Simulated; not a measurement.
## Bands of CaSi₂

```xyz
3
Lattice="1.9191 1.1080 5.2785 -1.9191 1.1080 5.2785 0.0000 -2.2160 5.2785" Properties=species:S:1:pos:R:3 pbc="T T T"
Ca    0.0000    0.0000    0.0000
Si    0.0000    0.0000   12.7185
Si    0.0000    0.0000    3.1171
```

Atoms are numbered in the order listed.

The cell is the one relaxed in the Materials Project (mp-2700), not relaxed further here; entries there can be hypothetical.

The calculation used DFT, PBEsol, all-electron LAPW, scalar-relativistic.

The runs use a Γ-centred 10×10×10 k mesh, Fermi–Dirac smearing of 0.08 eV, basis error target 1 meV/atom, no spin polarisation.

Points in fractions of the reciprocal vectors of this cell: Γ (0, 0, 0), T (0.5, 0.5, 0.5), H2 (0.804, 0.196, 0.5), H0 (0.5, -0.196, 0.196), L (0.5, 0, 0), S0 (0.348, -0.348, 0), S2 (0.652, 0, 0.348), F (0.5, 0, 0.5). The path joins them by straight lines in the order Γ–T–H2–H0–L–Γ–S0–S2–F; legs that retrace an earlier one aren't tabulated. Energies are in eV from the Fermi level.

Problem. Metal or insulator at this level of theory?

Solution. No gap opens: metallic or semimetallic.

Problem. Tabulate bands 18 to 22, counted from the lowest band of the run, along the path.

Solution. 
```
k (1/Å)  point  band 18  band 19  band 20  band 21  band 22
   0.00      Γ    -2.37    -0.97    -0.97     1.93     2.95
   0.15           -1.89    -0.93    -0.93     1.74     2.48
   0.30           -0.94    -0.82    -0.82     1.43     2.10
   0.45           -0.70    -0.70     0.02     1.29     1.84
   0.60      T    -0.64    -0.64     0.43     1.48     1.74
   0.84           -2.19    -1.17     0.67     1.00     1.96
   1.09           -3.92    -2.38    -0.30     1.55     2.15
   1.34           -3.67    -3.62    -1.10     1.26     2.36
   1.59     H2    -4.43    -2.59    -1.69     0.51     2.52
   1.70           -4.48    -2.44    -1.76     0.45     2.42
   1.81           -4.50    -2.36    -1.81     0.43     2.34
   1.91           -4.48    -2.44    -1.76     0.45     2.42
   2.02     H0    -4.43    -2.59    -1.69     0.51     2.52
   2.18           -4.48    -2.02    -1.95     0.22     2.65
   2.34           -3.96    -2.13    -1.76     0.11     2.58
   2.50           -3.07    -2.25    -1.73     0.03     1.47
   2.66      L    -2.43    -2.40    -1.74    -0.02     0.75
   2.90           -2.92    -2.27    -1.28     0.17     1.04
   3.15           -3.15    -1.84    -1.53     1.14     1.77
   3.39           -2.13    -2.03    -1.28     2.15     2.54
   3.63      Γ    -2.37    -0.97    -0.97     1.93     2.95
   3.91           -2.30    -2.08    -1.49     2.22     2.43
   4.20           -2.93    -2.80    -1.41     1.17     1.80
   4.48           -4.06    -2.35    -1.47     0.38     1.68
   4.77     S0    -4.50    -2.36    -1.81     0.43     2.34
   4.87           -4.51    -2.32    -1.82     0.38     2.44
   4.97           -4.52    -2.30    -1.81     0.35     2.58
   5.07           -4.51    -2.32    -1.82     0.38     2.44
   5.17     S2    -4.50    -2.36    -1.81     0.43     2.34
   5.30           -4.19    -2.70    -1.76     0.84     1.98
   5.42           -3.64    -2.89    -1.77     1.27     1.39
   5.55           -3.34    -2.59    -1.79     0.46     1.96
   5.67      F    -3.35    -2.22    -1.80     0.00     2.25
```

Cost: the run behind this (3 atoms in its input) took 20 s of wall time on one thread (processor not recorded). The program was a development build.
